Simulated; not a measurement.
TiRh:

```
Rh Ti
1.0
     3.11520    0.00000    0.00000
     0.00000    3.11520    0.00000
     0.00000    0.00000    3.11520
Rh Ti
1 1
Cartesian
  0.0000 0.0000 0.0000
  1.5576 1.5576 1.5576
```

The cell comes from a database or a generator and needn't be the stable form of this composition.

```yaml
Program: an electronic-structure code
Task: relaxation of cell and atoms
Functional: revPBE
Dispersion: D3(BJ)
Potentials_or_basis: built-in PAW
Cutoff: "420 eV (not typed: the program's choice for these potentials)"
k_mesh: 9 × 9 × 9
Occupations: fermi-dirac, width 0.05 eV
Spin: no spin polarisation
```

At the start: volume 15.12 Å³/atom.

Question: How do energy, volume and symmetry change on relaxing?

Answer: It ends after 6 steps and the volume is 14.21 Å³/atom (-6.0 %); space group Pm-3m (No. 221, to 0.05 Å).

The path:
| step | energy change (eV) | largest force (eV/Å) | volume (Å³) |
| --- | --- | --- | --- |
| 1 | 0.0000 | 0.0000 | 30.23 |
| 2 | -0.0088 | 0.0000 | 26.89 |
| 3 | -0.0680 | 0.0000 | 28.59 |
| 4 | -0.0687 | 0.0000 | 28.44 |
| 5 | -0.0687 | 0.0000 | 28.43 |
| 6 | -0.0677 | 0.0000 | 28.43 |

Final structure:
```cif
data_structure
_symmetry_space_group_name_H-M 'P 1'
_symmetry_Int_Tables_number 1
_cell_length_a 3.0519
_cell_length_b 3.0519
_cell_length_c 3.0519
_cell_angle_alpha 90.000
_cell_angle_beta 90.000
_cell_angle_gamma 90.000
_cell_volume 28.43
loop_
_atom_site_label
_atom_site_type_symbol
_atom_site_fract_x
_atom_site_fract_y
_atom_site_fract_z
_atom_site_occupancy
Rh1 Rh 0.00000 0.00000 0.00000 1
Ti1 Ti 0.50000 0.50000 0.50000 1
```

Caveat: the plane-wave basis is chosen anew once the cell has moved, so the energies of steps on either side of that aren't comparable; pairwise dispersion overbinds metals, which lowers pressure and volume; the PAW data sets come from PBE, with cores solved anew for the run's functional, which leaves a small shift of forces and pressure.

Run time: the revPBE+D3(BJ) cell relaxation behind this (2 atoms in its input) took 3.9 s of wall time on 2 threads of Arm Neoverse V2, with a peak memory of 0.31 GiB. The command was `dft run input.yaml --threads 2 --pin off --max-ram 5632MiB --backend cpu --events-out ev --progress --plain --runs-dir out`. The host was shared with other jobs. The program was a development build.
